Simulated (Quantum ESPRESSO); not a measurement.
Crystal: NaTiO2.

```
CELL_PARAMETERS angstrom
1.50659 0.86983 5.39905
-1.50659 0.86983 5.39905
0.00000 -1.73966 5.39905
ATOMIC_POSITIONS crystal
Ti 0.50000 0.50000 0.50000
Na 0.00000 0.00000 0.00000
O 0.23620 0.23620 0.23620
O 0.76380 0.76380 0.76380
```

The cell comes from a database or a generator and needn't be the stable form of this composition.

Base run:

```yaml
Program: Quantum ESPRESSO 7.5
Functional: PBEsol
Potentials_or_basis: GBRV 1.5 PBEsol
Cutoff: 612 eV
Density_cutoff: 4898 eV
k_mesh: 8 × 8 × 8
Occupations: fermi-dirac, width 0.05 eV
Spin: no spin polarisation
Hubbard_terms: Ti d U = 3 eV
```

Its results: band gap on the k mesh none (metal or under the smearing width); pressure -1.2 GPa; largest force 0.032 eV/Å.

Problem. The run is repeated on the same cell with these changes: hubbard terms from Ti d U = 3 eV to Ti d U = 5 eV. What comes out?

Solution. Band gap on the k mesh none (metal or under the smearing width); pressure 0.3 GPa; largest force 0.091 eV/Å.

Caveats: an odd number of electrons without spin polarisation forces a metal; a magnetic or distorted state may lie lower; U without spin polarisation on a metal has little footing.

Of two timed runs behind this (inputs of 4 atoms), the shorter needed 2.7 min of wall time and the longer 2.9 min, on 2 MPI ranks of Arm Neoverse V2. The hosts were shared, so the times are rough.
